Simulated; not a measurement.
The system is TiTe2.

```xyz
3
Lattice="3.7770 0.0000 0.0000 -1.8885 3.2710 0.0000 0.0000 0.0000 6.4980" Properties=species:S:1:pos:R:3 pbc="T T T"
Te    0.0000    2.1807    4.7903
Te    1.8885    1.0903    1.7077
Ti    0.0000    0.0000    0.0000
```

- Program: an electronic-structure code
- Task: relaxation of cell and atoms
- Functional: revPBE
- Potentials or basis: built-in PAW
- Cutoff: 420 eV (not typed: the program's choice for these potentials)
- k mesh: 8 × 8 × 4
- Occupations: fermi-dirac, width 0.05 eV
- Spin: no spin polarisation

At the start: volume 26.76 Å³/atom.

Task: Where does the relaxation end?

Result: It ends after 26 steps and the volume is 40.80 Å³/atom (+52.5 %); space group P-3m1 (No. 164, to 0.05 Å).

The path:
| step | energy change (eV) | largest force (eV/Å) | volume (Å³) |
| --- | --- | --- | --- |
| 1 | 0.0000 | 0.0714 | 80.28 |
| 2 | -0.0379 | 0.1083 | 88.99 |
| 3 | -0.0503 | 0.0908 | 88.59 |
| 4 | -0.0581 | 0.0222 | 89.22 |
| 5 | -0.0676 | 0.0188 | 91.72 |
| 6 | -0.0687 | 0.0064 | 93.04 |
| 7 | -0.0688 | 0.0018 | 93.37 |
| 8 | -0.0784 | 0.0017 | 93.37 |
| 9 | -0.0868 | 0.0012 | 96.15 |
| 10 | -0.0953 | 0.0257 | 100.08 |
| 11 | -0.0995 | 0.0053 | 103.90 |
| 12 | -0.0990 | 0.0083 | 105.74 |
| 13 | -0.0995 | 0.0019 | 104.77 |
| 14 | -0.1041 | 0.0022 | 104.77 |
| 15 | -0.1062 | 0.0236 | 106.64 |
| 16 | -0.1083 | 0.0782 | 110.60 |
| 17 | -0.1096 | 0.0378 | 114.42 |
| 18 | -0.1097 | 0.0195 | 114.20 |
| 19 | -0.1097 | 0.0004 | 114.47 |
| 20 | -0.1115 | 0.0003 | 114.47 |
| 21 | -0.1118 | 0.0022 | 116.18 |
| 22 | -0.1120 | 0.0225 | 120.11 |
| 23 | -0.1118 | 0.0143 | 122.34 |
| 24 | -0.1119 | 0.0072 | 122.17 |
| 25 | -0.1118 | 0.0001 | 122.40 |
| 26 | -0.1128 | 0.0002 | 122.40 |

Final structure:
```
CELL_PARAMETERS angstrom
3.79448 0.00000 0.00000
-1.89724 3.28612 0.00000
0.00000 0.00000 9.81629
ATOMIC_POSITIONS crystal
Te 0.33333 0.66667 0.82247
Te 0.66667 0.33333 0.17753
Ti 0.00000 0.00000 0.00000
```

Caveat: the volume moved by over 15 %; the plane-wave basis is chosen anew once the cell has moved, so the energies of steps on either side of that aren't comparable; this functional lacks dispersion, which binds the layers, so the pressure and a relaxed spacing across them are unreliable, and here the layers came unbound; the volume moved by +52 % from the deposited cell, more than functionals usually miss; the PAW data sets come from PBE, with cores solved anew for the run's functional, which leaves a small shift of forces and pressure.

The revPBE cell relaxation behind this (3 atoms in its input) took 34 s on 2 threads of Intel Xeon 6975P-C (Granite Rapids), with a peak memory of 0.6 GiB. Launch command: `dft run input.yaml --threads 2 --pin off --max-ram 5632MiB --backend cpu --events-out ev --progress --plain --runs-dir out`. The host was shared with other jobs. The program was a development build.
